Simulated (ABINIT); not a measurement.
Crystal: WO3.

```xyz
4
Lattice="3.8062 0.0000 0.0000 0.0000 3.8062 0.0000 0.0000 0.0000 3.8062" Properties=species:S:1:pos:R:3 pbc="T T T"
W     0.0000    0.0000    0.0000
O     1.9031    0.0000    0.0000
O     0.0000    1.9031    0.0000
O     0.0000    0.0000    1.9031
```

The cell comes from a database or a generator and needn't be the stable form of this composition.

Base run:

* Program: ABINIT 10.8.3 (patched build)
* Functional: r2SCAN
* Potentials or basis: JTH PAW PBE v2.0
* Cutoff: 762 eV
* k mesh: 7 × 7 × 7
* Occupations: fermi-dirac, width 0.05 eV
* Spin: no spin polarisation

Its results: band gap on the k mesh 0.98 eV, indirect (least direct gap 2.01 eV); pressure -2.2 GPa.

Problem. The run is repeated on the same cell with these changes: functional from r2SCAN to PBEsol; cutoff from 762 eV to 626 eV; fine-grid cutoff from 1360.57 eV to 1224.51 eV. What comes out?

Solution. Band gap on the k mesh 0.60 eV, indirect (least direct gap 1.56 eV); pressure 0.0 GPa.

Caveats: the PAW data sets were made with another functional, which shifts forces and pressure a little; spin-orbit coupling is left out, which moves the levels of the heavy elements; the atomic spheres overlap.

A k mesh can miss the band edges.

Wall time of the runs with 4 atoms in the input: PBEsol band structure, 72 s; r2SCAN band structure, 4.1 min. They ran on one thread of Intel Xeon Platinum 8488C (Sapphire Rapids). Launch command: `abinit run.abi > log 2>&1`. Each time covers all that its run computed. The hosts were shared, so the times are rough.
